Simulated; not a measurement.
**Does relaxation matter for the field gradients of Mo2C?**

Start: a COD entry.

```cif
data_Mo2C
_symmetry_space_group_name_H-M 'Pbcn'
_symmetry_Int_Tables_number 60
_cell_length_a 4.7350
_cell_length_b 6.0250
_cell_length_c 5.2100
_cell_angle_alpha 90.000
_cell_angle_beta 90.000
_cell_angle_gamma 90.000
loop_
_atom_site_label
_atom_site_type_symbol
_atom_site_symmetry_multiplicity
_atom_site_Wyckoff_symbol
_atom_site_fract_x
_atom_site_fract_y
_atom_site_fract_z
Mo Mo 8 d 0.2450 0.1250 0.0830
C C 4 c 0.0000 0.3750 0.2500
```

One atom of each set is listed.

The numbers come from a DFT calculation (PBE, plane waves and PAW (field gradients read without the response of the frozen cores, which leaves them typically 4 to 6 % off), scalar-relativistic, 420 eV cutoff, Γ-centred 7×6×7 k-points, Fermi–Dirac smearing 0.05 eV).

The largest force at the start is 0.55 eV/Å. Relaxing the ions at fixed cell moves them by 0.024 Å at most (atom 7, Mo) and 0.021 Å rms.

| site | moved (Å) | first shell before | first shell after | V_zz before (10²¹ V/m²) | η before |
| --- | --- | --- | --- | --- | --- |
| Mo | 0.024 | 3 C at 2.09–2.12 Å | 3 C at 2.10–2.12 Å | -6.94 | 0.44 |
| C | 0.014 | 6 Mo at 2.09–2.12 Å | 6 Mo at 2.10–2.12 Å | 0.22 | 0.26 |

Problem. What are V_zz and η after the relaxation?

Solution. 

```tsv
site	V_zz after	η after	change of V_zz
Mo	-6.27	0.59	+0.67
C	-0.23	0.81	–
```

The largest change of V_zz along a kept axis is on Mo, from -6.94 to -6.27. In per cent, |V_zz| changes by -10 on Mo (all sites that start above 2). On C the largest principal value lies along another axis in the second run, so the two V_zz can't be compared directly.

With no gap above 0.1 eV, as in a metal, the gradients can converge slowly in k. Without spin–orbit coupling (the program notes it for Mo) the gradients can shift by some per cent, and by up to a factor of two, as the program warns.

Of two timed runs behind this (inputs of 12 atoms), the shorter took 22 s of wall time and the longer 81 s, on one thread of Intel Xeon 6975P-C (Granite Rapids). Launch command: `dft run input.yaml --threads 1 --pin off --max-ram 3072MiB --backend cpu --events-out ev --progress --plain --runs-dir out`. The hosts were shared, and the program was a development build.
